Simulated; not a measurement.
**Property card for LiPd**

Theory: DFT r2SCAN, scalar-relativistic, plane waves, PAW.

Settings: cutoff 500 eV, Γ-centred mesh 18×18×10 on the computed 2-atom cell, Gaussian smearing of 0.10 eV; no spin polarisation.

The structure is relaxed at this level of theory with its symmetry kept. Whether it is the stable form of this composition wasn't checked.

```cif
data_structure
_symmetry_space_group_name_H-M 'P-6m2'
_symmetry_Int_Tables_number 187
_cell_length_a 2.7727
_cell_length_b 2.7727
_cell_length_c 4.1227
_cell_angle_alpha 90.000
_cell_angle_beta 90.000
_cell_angle_gamma 120.000
_cell_volume 27.45
loop_
_atom_site_label
_atom_site_type_symbol
_atom_site_symmetry_multiplicity
_atom_site_Wyckoff_symbol
_atom_site_fract_x
_atom_site_fract_y
_atom_site_fract_z
_atom_site_occupancy
Li1 Li 1 a 0.00000 0.00000 0.00000 1
Pd1 Pd 1 d 0.33333 0.66667 0.50000 1
```

| Property | Result |
| --- | --- |
| Space group | P-6m2 (No. 187) |
| Volume per atom | 13.72 Å³ |
| Formation energy from the elements' standard states (uncorrected) | -0.412 eV/atom |
| Generalised Kohn–Sham band gap | none (metal) |
| Density of states at the Fermi level | 0.44 states/eV per cell |
| Löwdin character within 0.5 eV of the Fermi level | Pd 4d 56 %, Li 2s 26 %, unprojected 18 % |
| Bulk modulus | 84 GPa |
| Its pressure derivative | 4.5 |
| Bader charges (e) | Li (1 in the cell) 0.85, Pd (1 in the cell) -0.85 |

Cost: 6 runs of about 4.5 core-minutes in all, on Intel Xeon Platinum 8488C (Sapphire Rapids) (shared hosts).